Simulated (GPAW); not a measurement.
Ti2O: relaxation of cell and atoms with PBEsol

The system is Ti2O.

```
CELL_PARAMETERS angstrom
2.91940 0.00000 0.00000
-1.45970 2.52827 0.00000
0.00000 0.00000 4.71300
ATOMIC_POSITIONS crystal
Ti 0.33333 0.66667 0.72126
Ti 0.66667 0.33333 0.27874
O 0.00000 0.00000 0.00000
```

```
Program             : GPAW 26.7.0
Task                : relaxation of cell and atoms
Functional          : PBEsol
Potentials or basis : PAW data sets generated in the run's folder for this functional
Cutoff              : 800 eV
Basis               : pw
k mesh              : 7 × 7 × 4
Occupations         : fermi-dirac, width 0.05 eV
Spin                : no spin polarisation
Target pressure     : 20 GPa
Maxiter             : 150
Optimizer           : BFGS
Fmax                : 0.02 eV/Å
Max steps           : 60
Target pressure     : 20 GPa
Convergence         : density=1e-05 forces=0.0001
```

The relaxed volume is 10.97 Å³/atom. The relaxed cell is a = 2.870 Å, b = 2.870 Å, c = 4.615 Å, α = 90.00°, β = 90.00°, γ = 120.00°, the space group after relaxing (to 0.05 Å) is P-3m1 (No. 164) and the energy change on relaxing (the enthalpy is what falls) is +24.5 meV/atom. The ionic steps are 10 and the pressure after relaxing is 20.1 GPa. The largest force after relaxing is 0.004 eV/Å. The band gap on the k mesh is none (metal or under the smearing width).

Forces on the atoms (eV/Å):
```
Ti   0.000  0.000 -0.004
Ti   0.000  0.000  0.004
O    0.000  0.000  0.000
```

Step by step:
```csv
step,energy change (eV),largest force (eV/Å),pressure (GPa),volume (Å³)
1,0.0000,1.3077,5.33,34.79
2,-0.0175,0.8805,8.86,34.26
3,0.0717,0.1999,19.94,32.95
4,0.0599,0.0633,19.10,33.03
5,0.0631,0.0106,19.29,33.00
6,0.0738,0.0349,20.00,32.91
7,0.0764,0.0275,20.19,32.89
8,0.0779,0.0099,20.34,32.88
9,0.0765,0.0018,20.27,32.89
10,0.0736,0.0037,20.09,32.91
```

Final structure:
```
Ti O
1.0
     2.86956    0.00000    0.00000
    -1.43478    2.48511    0.00000
     0.00000    0.00000    4.61513
Ti O
2 1
Direct
  0.33333 0.66667 0.73305
  0.66667 0.33333 0.26695
  0.00000 0.00000 0.00000
```

Levels at points of the mesh, in eV from the Fermi level:
```
           k point  band 11  band 12  band 13  band 14  band 15  band 16  band 17  band 18  band 19  band 20
(0.00, 0.00, 0.00)    -6.60    -6.60    -3.60    -0.13     0.17     0.56     0.56     1.18     1.18     1.21
(0.00, 0.00, 0.50)    -6.68    -6.68    -1.85    -1.65     0.05     0.05     1.42     2.21     2.21     2.38
```

Run time: 2.9 min on 1 thread of Arm Neoverse V2, on a shared host, peak memory 0.3 GiB.

Caveat: the real-space grid changes only in steps as the cell moves; semilocal functionals often make such compounds metallic where correlation or magnetic order opens a gap, which also shifts bond lengths.
